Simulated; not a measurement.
**Li2Cr2O7: field gradients at two levels of theory**

Cell: a Materials Project structure (computed, not necessarily an observed phase).

Space group C2/c (No. 15); a = 14.0879, b = 7.6120, c = 5.9306 Å, β = 102.28°.

| site | Wyckoff | site symmetry | x | y | z |
| --- | --- | --- | --- | --- | --- |
| Li | 8f | 1 | 0.8265 | 0.9306 | 0.1071 |
| Cr | 8f | 1 | 0.3857 | 0.8103 | 0.1223 |
| O9 | 8f | 1 | 0.3945 | 0.3041 | 0.3941 |
| O11 | 8f | 1 | 0.3512 | 0.6746 | 0.3070 |
| O13 | 8f | 1 | 0.3078 | 0.9693 | 0.0520 |
| O21 | 4e | 2 | 0.5000 | 0.9041 | 0.2500 |

One atom of each set is listed; the run and its k-mesh use a cell of 22 atoms with edges of 8.01, 8.01, 5.93 Å.

First run. Method: Kohn–Sham DFT, PBE, plane waves and PAW, scalar-relativistic, 420 eV cutoff, Γ-centred 4×4×4 k-points, Fermi–Dirac smearing 0.02 eV.

```json
{"site": "Li", "V_zz (10²¹ V/m²)": "0.19", "η": "0.39"}
{"site": "Cr", "V_zz (10²¹ V/m²)": "2.95", "η": "0.51"}
{"site": "O9", "V_zz (10²¹ V/m²)": "-4.00", "η": "0.65"}
{"site": "O11", "V_zz (10²¹ V/m²)": "-4.10", "η": "0.68"}
{"site": "O13", "V_zz (10²¹ V/m²)": "-3.85", "η": "0.90"}
{"site": "O21", "V_zz (10²¹ V/m²)": "5.98", "η": "0.37"}
```

Second run. The same atoms and settings, except that the functional is r2SCAN and the cutoff is 500 eV.

**Question.** Given the first result, estimate the second.

**Answer.** 

```tsv
site	V_zz	η	change of V_zz
Li	0.18	0.40	-0.01
Cr	2.54	0.60	-0.41
O9	-4.32	0.68	-0.32
O11	-4.42	0.70	-0.32
O13	-4.20	0.91	-0.35
O21	6.31	0.40	+0.33
```

The largest change of V_zz is on Cr, from 2.95 to 2.54. In per cent, |V_zz| changes by -14 on Cr, +5 to +9 on O (all sites that start above 0.5).

With these PAW files V_zz is typically within 2 to 3 % of all-electron values, but misses above 10 % occur on Li.
For the first run: The largest force is 0.6 eV/Å, so the atoms aren't at the calculated equilibrium and relaxing them would move these values.
For the second run: At this cell the r2SCAN pressure is -7 GPa, so with r2SCAN the cell would shrink if it were relaxed. The entry's cell may itself be off. The largest force is 1.2 eV/Å, so the atoms aren't at the calculated equilibrium and relaxing them would move these values.

Time and hardware: of two timed runs behind this (inputs of 22 atoms), the shorter took 61 s of wall time and the longer 1.8 min, on one thread of Intel Xeon Platinum 8488C (Sapphire Rapids). Launch command: `dft run input.yaml --threads 1 --pin off --max-ram 2560MiB --backend cpu --events-out ev --progress --plain --runs-dir out`. The hosts were shared with other jobs. The program was a development build.
